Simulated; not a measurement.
The calculation used DFT PBE, scalar-relativistic, plane waves, PAW.

Plane waves to 420 eV, a k mesh through Γ of 10×14×10 on the computed 4-atom cell and Gaussian smearing (0.10 eV); no spin polarisation.

```
Mg Cu
1.0
     4.26859    0.00000    0.00000
     0.00000    3.07498    0.00000
     0.00000    0.00000    4.34531
Mg Cu
2 2
Direct
  0.75000 0.50000 0.73937
  0.25000 0.50000 0.26063
  0.75000 0.00000 0.24961
  0.25000 0.00000 0.75039
```

(1) Is this geometry at equilibrium? Which atom feels the largest force?

(2) Give all forces and the stress.

Results:

(1) It isn't. Atom 1 (Mg) feels (0.00, 0.00, 0.38) eV/Å, 0.376 eV/Å in size, and symmetry-related atoms feel the same size.

(2)
```json
{"atom": "Mg1", "Fx": "0.000", "Fy": "0.000", "Fz": "0.376"}
{"atom": "Mg2", "Fx": "0.000", "Fy": "0.000", "Fz": "-0.376"}
{"atom": "Cu3", "Fx": "0.000", "Fy": "0.000", "Fz": "-0.218"}
{"atom": "Cu4", "Fx": "0.000", "Fy": "0.000", "Fz": "0.218"}
```
Stress (GPa, compression positive):
```
9.77 0.00 0.00
0.00 7.90 0.00
0.00 0.00 7.13
```

The PBE single point behind this (4 atoms in its input) took 30 s of wall time on one thread (processor not recorded). The command was `dft run input.yaml --threads 1 --pin off --max-ram 1331MiB --backend cpu --events-out ev --progress --plain --runs-dir out`. The program was a development build.
